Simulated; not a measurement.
Write the native input for the program that does the following.

```
Task                : single point
Functional          : PBEsol
Potentials or basis : built-in PAW
Cutoff              : 420 eV (not typed: the program's choice for these potentials)
k mesh              : 8 × 8 × 5
Occupations         : fermi-dirac, width 0.05 eV
Spin                : no spin polarisation
```

Crystal: SnPt.

```
Pt Sn
1.0
     4.10140    0.00000    0.00000
    -2.05070    3.55192    0.00000
     0.00000    0.00000    5.44050
Pt Sn
2 2
Direct
  0.00000 0.00000 0.50000
  0.00000 0.00000 0.00000
  0.66667 0.33333 0.75000
  0.33333 0.66667 0.25000
```

These files were run (other wordings do the same):

input.yaml

```yaml
crystal:
  lattice:
    - [4.1014, 0.0, 0.0]
    - [-2.0507, 3.5519165911, 0.0]
    - [0.0, 0.0, 5.4405]
  atoms:
    - { symbol: Pt, position: [0.0, 0.0, 0.5] }
    - { symbol: Pt, position: [0.0, 0.0, 0.0] }
    - { symbol: Sn, position: [0.6666666667, 0.3333333333, 0.75] }
    - { symbol: Sn, position: [0.3333333333, 0.6666666667, 0.25] }
hamiltonian:
  xc: pbesol
  pseudopotentials: { kind: paw }
kpoints:
  mp_grid: { grid: [8, 8, 5] }
scf:
  occupations: { method: fermi_dirac, width: 0.05 }
output:
  forces: true
  stress: true
  eigenvalues: true
```

Potentials or basis: built-in PAW.

The run is started by

```sh
$ dft run input.yaml --threads 2 --pin off --max-ram 5632MiB --backend cpu --events-out ev --progress --plain --runs-dir out
```

It gave:

```
Pressure               : 1.6 GPa
Band gap on the k mesh : none (metal or under the smearing width)
```

Caveat: the PAW data sets come from PBE, with cores solved anew for the run's functional, which leaves a small shift of forces and pressure.

It took 2.2 s on 2 threads of Arm Neoverse V2, with other jobs on the host, peak memory 0.38 GiB.
